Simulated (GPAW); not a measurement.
Set up this calculation in GPAW 26.7.0, as an ASE script.

* Task: relaxation of cell and atoms
* Functional: PBEsol
* Potentials or basis: PAW data sets generated in the run's folder for this functional
* Cutoff: 600 eV
* Basis: pw
* k mesh: 12 × 12 × 12
* Occupations: fermi-dirac, width 0.05 eV
* Spin: collinear spin, ferromagnetic start
* Starting moments: [2.0] μB
* Target pressure: 30 GPa
* Maxiter: 150
* Optimizer: BFGS
* Fmax: 0.02 eV/Å
* Max steps: 60
* Target pressure: 30 GPa
* Convergence: density=1e-05 forces=0.0001

The system is V.

```xyz
1
Lattice="-1.5144 1.5144 1.5144 1.5144 -1.5144 1.5144 1.5144 1.5144 -1.5144" Properties=species:S:1:pos:R:3 pbc="T T T"
V     0.0000    0.0000    0.0000
```

One way to write it, as run:

run.py

```python
from ase import Atoms
from ase.filters import FrechetCellFilter
from ase.io import write
from ase.optimize import BFGS
from ase.units import GPa
from gpaw import GPAW, PW, setup_paths

setup_paths.insert(0, '.')

atoms = Atoms(['V'],
              cell=[[-1.51435, 1.51435, 1.51435],
                    [1.51435, -1.51435, 1.51435],
                    [1.51435, 1.51435, -1.51435]],
              scaled_positions=[[0.0, 0.0, 0.0]],
              pbc=True)
atoms.set_initial_magnetic_moments([2.0])

calc = GPAW(mode=PW(600),
            xc='PBEsol',
            kpts={'size': (12, 12, 12), 'gamma': True},
            occupations={'name': 'fermi-dirac', 'width': 0.05},
            nbands=15,
            convergence={'density': 1e-05, 'forces': 0.0001},
            maxiter=150,
            txt='gpaw.txt')
atoms.calc = calc
opt = BFGS(FrechetCellFilter(atoms, scalar_pressure=30 * GPa), trajectory='relax.traj', logfile='-')
done = opt.run(fmax=0.02, steps=60)
calc.write('gs.gpw')
write('result.traj', atoms)
print('Converged:', done)
print('Cell:', atoms.cell.cellpar().round(4))
print('Volume:', round(atoms.get_volume(), 4))
print(atoms.get_scaled_positions().round(5))
```

Potentials or basis: PAW data sets generated in the run's folder for this functional, pw.

Run with:

```bash
$ gpaw-setup -f PBEsol V
$ OMP_NUM_THREADS=1 python run.py
```

It gave:

| Quantity | Value |
| --- | --- |
| Relaxed volume | 11.52 Å³/atom |
| Relaxed cell | a = 2.464 Å, b = 2.464 Å, c = 2.464 Å, α = 109.47°, β = 109.47°, γ = 109.47° |
| Space group after relaxing (to 0.05 Å) | Im-3m (No. 229) |
| Energy change on relaxing (the enthalpy is what falls) | +98.0 meV/atom |
| Ionic steps | 4 |
| Pressure after relaxing | 30.0 GPa |
| Band gap on the k mesh | none (metal or under the smearing width) |
| Net moment | 0.00 μB per cell |

Caveat: each step starts from the last one's moments, so a moment once lost doesn't come back; the real-space grid changes only in steps as the cell moves; the volume moved by over 15 % at a fixed basis, so the end points are rough.

Wall time 74 s on 1 thread of AMD EPYC 7R43 64-Core Processor (Zen 3), on a shared host, peak memory 0.18 GiB.
